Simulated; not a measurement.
Level of theory: DFT PBE, scalar-relativistic, plane waves, PAW. All cells share a 420 eV cutoff and Γ-centred k meshes spaced at most about 0.3 Å⁻¹ (about 0.25 or finer for metals, 2π included). No spin polarisation.

Temperature and zero-point effects are left out.

Compare these two cells of VAs2, each relaxed at this level.

A.

```
CELL_PARAMETERS angstrom
6.15226 0.00000 0.00000
0.00000 6.15226 0.00000
0.00000 0.00000 3.11423
ATOMIC_POSITIONS crystal
V 0.00000 0.00000 0.00000
V 0.50000 0.50000 0.50000
As 0.28608 0.28608 0.00000
As 0.71391 0.71391 0.00000
As 0.78609 0.21391 0.50000
As 0.21391 0.78609 0.50000
```

B.

```
CELL_PARAMETERS angstrom
4.55482 -1.64209 0.00000
4.55482 1.64209 0.00000
-3.73953 0.00000 6.50899
ATOMIC_POSITIONS crystal
V 0.84575 0.84575 0.80592
V 0.15425 0.15425 0.19408
As 0.59582 0.59582 0.89398
As 0.40418 0.40418 0.10602
As 0.14745 0.14745 0.53429
As 0.85255 0.85255 0.46571
```

Task: Which would you expect to be lower, and how large is the difference?

Result: B is lower, by 280 meV/atom. A has the rutile type, space group P4_2/mnm (No. 136), 19.6 Å³/atom and no gap on its mesh; B has space group C2/m (No. 12), 16.2 Å³/atom and no gap. Counting As atoms around V (those within 1.25 times the shortest such distance or 1.15 times the sum of covalent radii), A has V 6 and B has V 8. B holds As–As pairs (shortest 2.47 Å); in A the shortest As–As distance is 3.11 Å. The denser one is the lower, and pressure would at first widen the difference. Origin: A, invented; B, reached from a Materials Project cell.

Cells relaxed within their symmetry can be saddle points.
